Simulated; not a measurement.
The system is MnS.

```
Mn S
1.0
     0.00000    2.60450    2.60450
     2.60450    0.00000    2.60450
     2.60450    2.60450    0.00000
Mn S
1 1
Direct
  0.00000 0.00000 0.00000
  0.50000 0.50000 0.50000
```

| Quantity | Value |
| --- | --- |
| Program | unnamed code |
| Task | relaxation of cell and atoms |
| Functional | HF |
| Potentials or basis | built-in PAW |
| Cutoff | 420 eV (not typed: the program's choice for these potentials) |
| k mesh | 5 × 5 × 5 |
| Occupations | fermi-dirac, width 0.05 eV |
| Spin | collinear spin, ferromagnetic start |
| Starting moments | [4.0, 0.0] μB |

At the start: volume 17.67 Å³/atom.

How do energy, volume and symmetry change on relaxing?

It ends after 7 steps and the volume is 20.53 Å³/atom (+16.2 %); space group Fm-3m (No. 225, to 0.05 Å); moment 5.00 μB per cell.

The path:
| step | energy change (eV) | largest force (eV/Å) | volume (Å³) |
| --- | --- | --- | --- |
| 1 | 0.0000 | 0.0000 | 35.33 |
| 2 | -0.2080 | 0.0000 | 40.74 |
| 3 | -0.2074 | 0.0000 | 41.10 |
| 4 | -0.2070 | 0.0000 | 41.21 |
| 5 | -0.2361 | 0.0000 | 41.21 |
| 6 | -0.2370 | 0.0000 | 41.05 |
| 7 | -0.2367 | 0.0000 | 41.05 |

Final structure:
```cif
data_structure
_symmetry_space_group_name_H-M 'P 1'
_symmetry_Int_Tables_number 1
_cell_length_a 3.8721
_cell_length_b 3.8721
_cell_length_c 3.8721
_cell_angle_alpha 60.000
_cell_angle_beta 60.000
_cell_angle_gamma 60.000
_cell_volume 41.05
loop_
_atom_site_label
_atom_site_type_symbol
_atom_site_fract_x
_atom_site_fract_y
_atom_site_fract_z
_atom_site_occupancy
Mn1 Mn 0.00000 0.00000 0.00000 1
S1 S 0.50000 0.50000 0.50000 1
```

Caveat: the magnetic or orbital state may not be the lowest; the volume moved by over 15 %; the plane-wave basis is chosen anew once the cell has moved, so the energies of steps on either side of that aren't comparable; the pressure holds a Pulay correction of +0.8 GPa for the finite cutoff; the volume moved by +16 % from the deposited cell, more than functionals usually miss; a cell with one magnetic atom can't hold antiferromagnetic order, which such compounds often take; the PAW data sets come from PBE, with cores solved anew for the run's functional, which leaves a small shift of forces and pressure.

Run time: the HF cell relaxation behind this (2 atoms in its input) took 2.2 min on 2 threads of Intel Xeon Platinum 8559C (Emerald Rapids), with a peak memory of 0.91 GiB. Launch command: `dft run input.yaml --threads 2 --pin off --max-ram 5632MiB --backend cpu --events-out ev --progress --plain --runs-dir out`. The host was shared, so the time is rough. The program was a development build.
